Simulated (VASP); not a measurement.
LiPd:

```
Pd Li
1.0
     2.76730    0.00000    0.00000
    -1.38365    2.39655    0.00000
     0.00000    0.00000    4.13060
Pd Li
1 1
Direct
  0.00000 0.00000 0.50000
  0.66667 0.33333 0.00000
```

* Program: VASP 6.6.1
* Task: relaxation of cell and atoms
* Functional: PW91
* Potentials or basis: VASP PAW PBE potentials, release 64 (Pd_GW, Li_GW)
* Cutoff: 630 eV
* k mesh: 11 × 11 × 7
* Occupations: methfessel-paxton, width 0.2 eV
* Spin: no spin polarisation

At the start: pressure 2.7 GPa; volume 13.70 Å³/atom.

Problem. How do energy, volume and symmetry change on relaxing?

Solution. Over 3 steps the energy falls by 3.6 meV/atom and the volume is 14.10 Å³/atom (+2.9 %); space group P-6m2 (No. 187, to 0.05 Å).

The path:
| step | energy change (eV) | largest force (eV/Å) | pressure (GPa) | volume (Å³) |
| --- | --- | --- | --- | --- |
| 1 | 0.0000 | 0.0000 | 2.71 | 27.39 |
| 2 | -0.0022 | 0.0000 | 2.24 | 27.53 |
| 3 | -0.0071 | 0.0000 | 0.08 | 28.20 |

Final structure:
```
Pd Li
1.0
     2.79788    0.00000    0.00000
    -1.39894    2.42303    0.00000
     0.00000    0.00000    4.15906
Pd Li
1 1
Cartesian
  0.0000 0.0000 2.0795
  1.3989 0.8077 0.0000
```

Caveat: the PAW data sets were made with another functional, which shifts forces and pressure a little.

Run time: the PW91 cell relaxation behind this (2 atoms in its input) took 73 s of wall time on one MPI rank of Intel Xeon Platinum 8259CL (Skylake/Cascade Lake). The host was shared with other jobs, which can slow a run.
